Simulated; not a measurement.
Polymorphs of Rb2CoS2

Level of theory: DFT PBE, scalar-relativistic, plane waves, PAW. Settings: cutoff 420 eV, Γ-centred meshes no coarser than 0.19 Å⁻¹ for metals and 0.3 Å⁻¹ for insulators (2π included), Gaussian smearing.

Temperature and zero-point effects are left out. Only the structures computed here compete, so a lower one can exist. The k mesh leaves about 4 meV/atom of noise in metals. Compounds of this kind are mostly antiferromagnets with correlated d electrons. The runs began with parallel moments and used no Hubbard U, so such a phase can lie too high, and one that is known to be stable (NiO, say) can come out unstable. Magnetic atoms first started from parallel or listed moments, and other orders weren't tried. The functional can misorder magnetic and non-magnetic phases.

```csv
#,started from,space group,atoms,V (Å³/atom),ΔE (meV/atom),gap on mesh (eV),net m per atom / largest site m (μB)
1,database cell,Ibam (No. 72),10,28.9,0,0.00,0.60 / 2.20
2,"ThCr2Si2 type, changed",I4/mmm (No. 139),5,48.7,159,0.69,0.60 / 2.19
```

The lowest structure: Space group Ibam (No. 72), orthorhombic, a = 7.021 Å, b = 13.232 Å, c = 6.213 Å. Rb is coordinated by 6 S at 3.38–3.60 Å, 2 Co at 3.41 Å and 2 Rb at 3.90 Å (next Rb at 4.29 Å); Co has 4 S at 2.33 Å; S is coordinated by 2 Co at 2.33 Å. Its energy against the elements is -0.76 eV/atom. Energies over the elements count from the lowest elemental structures computed at the same level, with no empirical corrections.

```xyz
10
Lattice="-3.5105 6.6160 3.1066 3.5105 -6.6160 3.1066 3.5105 6.6160 -3.1066" Properties=species:S:1:pos:R:3 pbc="T T T"
Rb    2.3317    8.5607    0.0000
Rb    1.1788    1.9447    0.0000
Rb    1.1788   -1.9447    3.1066
Rb    2.3317    4.6714    3.1066
Co    0.0000    6.6160    1.5533
Co    3.5105    0.0000    1.5533
S     2.3117    1.2495    3.1066
S     4.7092    1.2495    0.0000
S     1.1987    5.3665    0.0000
S    -1.1987    5.3665    3.1066
```

The second: Space group I4/mmm (No. 139), tetragonal, a = 6.498 Å, c = 11.526 Å. Rb is coordinated by 4 S at 3.34 Å; Co is coordinated by 2 S at 2.09 Å; S is coordinated by 1 Co at 2.09 Å.

Timing: 8 of the runs behind this took 4.5 s to 26 min of wall time each (median 51 s), on 1 to 10 threads of various Arm Neoverse and Intel Xeon processors (where recorded). Launch command of the longest: `dft run input.yaml --threads 1 --pin off --max-ram 2560MiB --backend cpu --events-out ev --progress --plain --runs-dir out`. Some hosts were shared, so the times are rough. The program was a development build.
